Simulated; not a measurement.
**LaRhSi₃**

Computed with an electronic-structure code (plane waves, PAW, 500 eV cutoff): r²SCAN, scalar-relativistic, no spin polarisation, 10×10×10 k-mesh, Gaussian smearing of 0.05 eV. The datasets are the program's generated set soft_2.

```xyz
5
Lattice="-2.1367 2.1367 4.9286 2.1367 -2.1367 4.9286 2.1367 2.1367 -4.9286" Properties=species:S:1:pos:R:3 pbc="T T T"
La    0.0000    0.0000    9.8567
Rh    0.0000    0.0000    6.4514
Si    0.0000    0.0000    4.0549
Si    2.1367    0.0000    2.5836
Si    0.0000    2.1367    2.5836
```

The chain of runs began from a structure of the Materials Project database, expanded in volume; all values here are this work's own. Such entries can be computed or ordered models and not known phases.

The cell is relaxed to zero pressure at this level.

The cell has space group I4mm (read at 0.01 Å). In it the stress is -0.02, -0.02, -0.01, 0.00, 0.00, 0.00 GPa and the largest force component 0.004 eV/Å. Each change below starts from this cell, without further relaxation. Stress is in GPa, positive in compression, in the order xx, yy, zz, yz, xz, xy; energies are counted from the cell above and are free energies with the smearing's entropy, which match forces and stress in a metal.

What happens when atom 1 (La) is moved by 0.05 Å along x?

The energy changes by 8.1 meV per cell, and the force on it along the shift is -0.323 eV/Å (−F/u = 6.47 eV/Å²). Stress: 0.05, 0.01, 0.04, 0.00, -0.07, 0.00.
```tsv
atom	Fx (eV/Å)	Fy	Fz
La1	-0.323	0.000	0.004
Rh2	0.077	0.000	0.004
Si3	0.173	0.000	-0.002
Si4	0.017	0.000	0.001
Si5	0.057	0.000	-0.007
```
In a harmonic crystal the energy would rise by −½F·u = ½ × 6.47 × 0.05² eV = 8.1 meV, which matches.

A single strain component, atoms carried along, gave the stress -0.02, 0.10, 0.03, -1.69, 0.00, 0.00. Which component, and about how large?

An engineering strain of 2 % in yz; the energy changes by 9.5 meV per cell.

All atoms and the cell are disturbed at random:
```xyz
5
Lattice="-2.1211 2.1671 4.9029 2.1356 -2.1589 4.9056 2.1261 2.1640 -4.8993" Properties=species:S:1:pos:R:3 pbc="T T T"
La    0.0166    0.0495    9.8056
Rh    0.0055    0.0309    6.4383
Si    0.0068   -0.0171    4.0432
Si    2.1462    0.0031    2.5540
Si   -0.0040    2.1228    2.5677
```
Give the energy change, the stress and the forces.

27.4 meV per cell; stress 0.36, -1.72, 0.54, 0.43, -0.24, -0.14 GPa.
```tsv
atom	Fx (eV/Å)	Fy	Fz
La1	-0.024	-0.295	0.003
Rh2	-0.011	-0.265	-0.220
Si3	0.002	0.263	-0.087
Si4	-0.042	0.215	0.169
Si5	0.075	0.082	0.135
```

For elements this heavy, spin–orbit coupling would shift levels and gaps; it isn't included here.

Run times: 4 timed runs behind this (r2SCAN single point; inputs of 5 atoms) took 40 to 84 s of wall time each, on 4 threads of Arm Neoverse V2. Launch command: `dft run input.yaml --threads 4 --pin off --max-ram 7168MiB --backend cpu --events-out ev --progress --plain --runs-dir out`. The hosts were shared with other jobs. The program was a development build.
